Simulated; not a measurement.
EuSi2Pd2, 5 atoms in the cell. The structure is tetragonal, space group I4/mmm (No. 139). The conventional cell has a = 4.237 Å, b = 4.237 Å, c = 9.953 Å, α = 90.00°, β = 90.00°, γ = 90.00°. Eu (site symmetry 4/mmm) has 8 Si at 3.23 Å and 8 Pd at 3.27 Å as nearest neighbours. Around Pd (site symmetry -4m2) lie 4 Si at 2.47 Å. Si (site symmetry 4mm) has 1 Si at 2.42 Å and 4 Pd at 2.47 Å as nearest neighbours. The cell is a database's computed one.

```yaml
Program: an electronic-structure code
Task: relaxation of cell and atoms
Functional: r2SCAN
Potentials_or_basis: built-in PAW
Cutoff: "500 eV (not typed: the program's choice for these potentials)"
k_mesh: 9 × 9 × 9
Occupations: fermi-dirac, width 0.05 eV
Spin: collinear spin, ferromagnetic start
Starting_moments: "[7.0, 0.0, 0.0, 0.0, 0.0] μB"
```

Potentials or basis: built-in PAW.

Command:

```console
$ dft run input.yaml --threads 2 --pin off --max-ram 5632MiB --backend cpu --events-out ev --progress --plain --runs-dir out
```

Hardware: 2 threads of Arm Neoverse V2, with other jobs on the host.

Q: Estimate the wall time of this run.

A: It took 4 min on 2 threads of Arm Neoverse V2, with other jobs on the host, peak memory 1.1 GiB. Counts: scf iterations 59, plane waves 2259, k points 75, bands 41, ion steps 5.
